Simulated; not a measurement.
# Carriers in AlAs (F-43m)

```
Al As
1.0
     0.00000    2.83895    2.83895
     2.83895    0.00000    2.83895
     2.83895    2.83895    0.00000
Al As
1 1
Direct
  0.00000 0.00000 0.00000
  0.75000 0.75000 0.75000
```

Level of theory, where no other is named: r²SCAN, all-electron LAPW, scalar-relativistic. k mesh 8×8×8, fixed occupations, basis error target 1 meV/atom. The cell was relaxed by PAW under this functional.

Extrema are searched on a 12×12×12 mesh and refined by Newton steps; masses come from band slopes 0.005 Å⁻¹ away, 1/m* = (1/ħ²) d²E/dk², negative for holes (the finite step makes the lightest masses up to about 3 % heavy). k is in units of the reciprocal vectors.

(1) Where are the band edges, and is the gap direct?

(2) What are the electron masses at the edge?

(3) Several bands lie at or near the hole edge, or its surface isn't an ellipsoid. What are the masses by direction?

(4) Along the Cartesian direction 111 the conduction slope is 0.122 eV·Å one step out. What is it four steps out, and what does that say?

(5) What electronic dielectric constant and refractive index follow from the same bands (independent particles)?

(6) What gap does PAW give in the same cell?

(7) Cells strained by ±0.5 % (all lengths, zz alone, equal engineering shears γ in yz, zx, xy; ions relaxed) give deformation potentials. How do the edge levels move, in eV per unit strain against the centre of the top valence set?

Answers

(1) The valence maximum lies at Gamma (0.000, 0.000, 0.000) and the conduction minimum at X (0.000, -0.500, -0.500), so the generalised Kohn-Sham gap of 1.810 eV is indirect; the least direct gap on the mesh is 2.631 eV.

(2) The principal masses are 0.238, 0.238, 0.822 mₑ. One valley has a density-of-states mass (m₁m₂m₃)^(1/3) = 0.36; 3 valleys give N^(2/3) times that, 0.749; the direction-averaged conductivity mass 3/Σ(1/mᵢ) is 0.312 mₑ.

(3) 

```tsv
direction	branch from the edge	its level at the point (eV from the edge)	m*/mₑ
100	1	0.000	-0.476
100	2	0.000	-0.476
100	3	0.000	-0.139
110	1	0.000	-4.82
110	2	0.000	-0.476
110	3	0.000	-0.11
111	1	0.000	-1.19
111	2	0.000	-1.19
111	3	0.000	-0.103
11-2	1	0.000	-1.34
11-2	2	0.000	-0.68
11-2	3	0.000	-0.109
```

(4) 0.4845 eV·Å, 3.970 times the first; a parabola would give 4, so the band is nearly parabolic here.

(5) ε∞ = (8.44, 8.44, 8.44), so n ≈ √ε∞ = 2.90 (mean over directions) well under the gap and the normal reflectivity is ((n − 1)/(n + 1))² = 0.238. With the conductivity mass, a hydrogenic donor screened by ε∞ alone would bind by 13.6 eV × m*/ε∞² = 60 meV; static screening by the ions makes it shallower. Local fields, left out here, lower ε∞ by several per cent.

(6) 1.815 eV, 5 meV from the LAPW value.

(7) 

```json
{"point": "Gamma", "k": "0.00 0.00 0.00", "side": "valence", "bands": "3", "level (eV)": "0.000", "d/dlnV": "0.00", "d/dε_zz": "0.00", "d/dγ": "0.00*", "split/ε_zz": "5.11", "split/γ": "12.63"}
{"point": "Gamma", "k": "0.00 0.00 0.00", "side": "conduction", "bands": "1", "level (eV)": "2.631", "d/dlnV": "-8.54", "d/dε_zz": "-8.54", "d/dγ": "-0.02*", "split/ε_zz": "–", "split/γ": "–"}
{"point": "X", "k": "0.00 -0.50 -0.50", "side": "valence", "bands": "2", "level (eV)": "-2.226", "d/dlnV": "2.25", "d/dε_zz": "-0.08", "d/dγ": "0.00*", "split/ε_zz": "0.11", "split/γ": "11.89"}
{"point": "X", "k": "0.00 -0.50 -0.50", "side": "conduction", "bands": "1", "level (eV)": "1.810", "d/dlnV": "1.49", "d/dε_zz": "-0.24", "d/dγ": "0.00*", "split/ε_zz": "–", "split/γ": "–"}
{"point": "X", "k": "-0.50 -0.50 0.00", "side": "valence", "bands": "2", "level (eV)": "-2.226", "d/dlnV": "2.25", "d/dε_zz": "6.91", "d/dγ": "0.00*", "split/ε_zz": "0.00", "split/γ": "11.89"}
{"point": "X", "k": "-0.50 -0.50 0.00", "side": "conduction", "bands": "1", "level (eV)": "1.810", "d/dlnV": "1.49", "d/dε_zz": "4.95", "d/dγ": "0.00*", "split/ε_zz": "–", "split/γ": "–"}
{"point": "L", "k": "0.00 0.50 0.00", "side": "valence", "bands": "2", "level (eV)": "-0.847", "d/dlnV": "0.71", "d/dε_zz": "0.71", "d/dγ": "-2.46", "split/ε_zz": "8.38", "split/γ": "6.28"}
{"point": "L", "k": "0.00 0.50 0.00", "side": "conduction", "bands": "1", "level (eV)": "2.619", "d/dlnV": "-4.15", "d/dε_zz": "-4.14", "d/dγ": "-4.54", "split/ε_zz": "–", "split/γ": "–"}
{"point": "L", "k": "0.50 0.50 0.50", "side": "valence", "bands": "2", "level (eV)": "-0.847", "d/dlnV": "0.71", "d/dε_zz": "0.71", "d/dγ": "7.39", "split/ε_zz": "8.38", "split/γ": "0.00"}
{"point": "L", "k": "0.50 0.50 0.50", "side": "conduction", "bands": "1", "level (eV)": "2.619", "d/dlnV": "-4.15", "d/dε_zz": "-4.14", "d/dγ": "13.61", "split/ε_zz": "–", "split/γ": "–"}
```

For the triplet at Γ the single level moves against the pair by 3bε_zz and by 3√3 d (γ/2), so b = -1.70 eV and d = -4.86 eV.

Sets with another level within 0.15 eV are left out, since it mixes in under strain; the reference set stays in any case. Entries marked * vanish by symmetry to first order; what they show is the residue of the finite step. These cells use a basis error target of 0.5 meV/atom.

Known limits: no spin-orbit coupling on heavy atoms; semilocal gaps are low, and what follows the gap (onsets, screening, light masses) shifts with it; without spin-orbit coupling, bands that meet at the valence top are not the light and heavy holes of experiment; the frozen-core PAW files of the compared runs were fitted under PBE, their cores solved anew for this functional.

Cost: 12 timed runs behind this (inputs of 2 atoms) needed 7.2 s to 2 min of wall time each (median 38 s), on one thread of Arm Neoverse V1. Of these: r2SCAN band structure, 54 s. Launch command: `dft run input.yaml --threads 1 --pin off --max-ram 3072MiB --backend cpu --events-out ev --progress --plain --runs-dir out`. The hosts were shared, so the times are rough. The program was a development build.
